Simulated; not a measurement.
**One relaxed cell of K3B6BrO10 at several levels**

A database entry relaxed whole under r2SCAN at zero pressure (R3m, No. 160):

```xyz
20
Lattice="5.0555 2.9188 2.9530 -5.0555 2.9188 2.9530 0.0000 -5.8376 2.9530" Properties=species:S:1:pos:R:3 pbc="T T T"
K     0.0000   -2.6738    1.9062
K     2.3156    1.3369    1.9062
K    -2.3156    1.3369    1.9062
B     0.0000    1.5281    4.8361
B    -1.3234   -0.7640    4.8361
B     1.3234   -0.7640    4.8361
B     2.2754    1.3137    5.8590
B    -2.2754    1.3137    5.8590
B     0.0000   -2.6274    5.8590
Br    0.0000    0.0000    8.8102
O     0.0000    0.0000    4.8956
O     1.6867   -0.9738    3.4469
O     0.0000    1.9477    3.4469
O    -1.6867   -0.9738    3.4469
O     1.1748    2.0475    5.5331
O    -2.3606   -0.0064    5.5331
O     1.1858   -2.0411    5.5331
O    -1.1858   -2.0411    5.5331
O    -1.1748    2.0475    5.5331
O     2.3606   -0.0064    5.5331
```

Its volume is 13.07 Å³ an atom, -0.4 % against the entry's 13.12, a measured cell (2016, 296 K).

Single points on this cell with plane-wave PAW DFT (r2SCAN 500 eV, hybrids 420 eV; fermi-dirac occupations of width 0.020 eV; no moments): r2SCAN on a 6×6×6 Γ-centred mesh; HSE06 on a 2×2×2 Γ-centred mesh; PBE0 on a 2×2×2 Γ-centred mesh.

Q: How do gap, pressure and charges move from level to level?

A: The runs give:

```
 level  gap (eV), or kind  pressure (GPa)  Bader charge of K (e)  Bader charge of B (e)  Bader charge of Br (e)  Bader charge of O (e)
r2SCAN               5.94             0.0                  +0.87                  +2.43                   -0.81                  -1.64
 HSE06               6.65            -0.2                  +0.87                  +2.42                   -0.82                  -1.63
  PBE0               7.40            -0.2                  +0.87                  +2.42                   -0.82                  -1.63
```

Under r2SCAN the gap is 5.94 eV, over mesh and band path. HSE06 moves it by +0.72 eV and PBE0 by +1.46 eV; PBE0 keeps its exact exchange at long range, which widens the gap over HSE06's by 0.75 eV on their common mesh.

Caveats: the relaxation kept the start's symmetry; HSE06 is read on its mesh and at the zone's corners, PBE0 on its mesh alone; hybrid pressures are good to a few tenths of a GPa; no spin-orbit coupling, which narrows gaps of heavier elements; pressure is positive in compression.

Timing: 4 timed runs behind this (inputs of 20 atoms) took 60 s to 2 min of wall time each, on 6 threads of Intel Xeon Platinum 8488C (Sapphire Rapids). Launch command: `dft run input.yaml --threads 6 --pin off --max-ram 14336MiB --backend cpu --events-out ev --progress --plain --runs-dir out`. The hosts were shared, so the times are rough. The program was a development build.
